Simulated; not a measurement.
**Stress against strain in MoS₂**

```
CELL_PARAMETERS angstrom
1.58150 0.91308 6.12333
-1.58150 0.91308 6.12333
0.00000 -1.82616 6.12333
ATOMIC_POSITIONS crystal
Mo 0.00000 0.00000 0.00000
S 0.74840 0.74840 0.74840
S 0.58490 0.58490 0.58490
```

Atom numbers follow the list: Mo1, S2, S3.

The geometry is COD entry 9007661, unchecked; take it as a test cell.

Computed with DFT, PBE, all-electron LAPW, scalar-relativistic.

Settings: a Γ-centred 13×13×13 k mesh, Fermi–Dirac smearing of 0.05 eV, basis error target 0.5 meV/atom, no spin polarisation.

The strain is applied along the Cartesian axes of the cell as listed (the other components stay zero). Fractional coordinates are held (clamped ions).

σ is the change of stress from the unstrained cell, whose pressure is 9.29 GPa (positive in compression); in σ tension is positive, so slopes are stress–strain coefficients at that pressure.

Only quantities that a quadratic follows smoothly over the whole series are listed; rougher ones are left out.

```
    εzz  σzz (GPa)  σxx (GPa)
-0.0300     -10.01      -4.08
-0.0100      -3.21      -1.27
 0.0000       0.00       0.00
 0.0100       3.09       1.19
 0.0200       6.06       2.31
 0.0300       8.91       3.36
```

(1) Fit the series and read off the stiffness at zero strain.

(2) One run, at εzz = -0.0200, is withheld. Predict its row.

## Answers

(1) Least-squares fits y = p0 + p1 x + p2 x² to the rows give σzz (GPa): p1 = 315, p2 = -610; σxx (GPa): p1 = 124, p2 = -400. So C33 = 315 GPa and C13 = 124 GPa, for these axes.

(2) The fits give -6.55, -2.64; the run gave -6.55, -2.63.

Run times: 7 timed runs behind this (inputs of 3 atoms) took 1.7 to 2.9 min of wall time each (median 2.3 min), on one thread of Intel Xeon 6975P-C (Granite Rapids) or Intel Xeon Platinum 8488C (Sapphire Rapids). Launch command: `dft run input.yaml --threads 1 --pin off --max-ram 4096MiB --backend cpu --events-out ev --progress --plain --runs-dir out`. The hosts were shared with other jobs. The program was a development build.
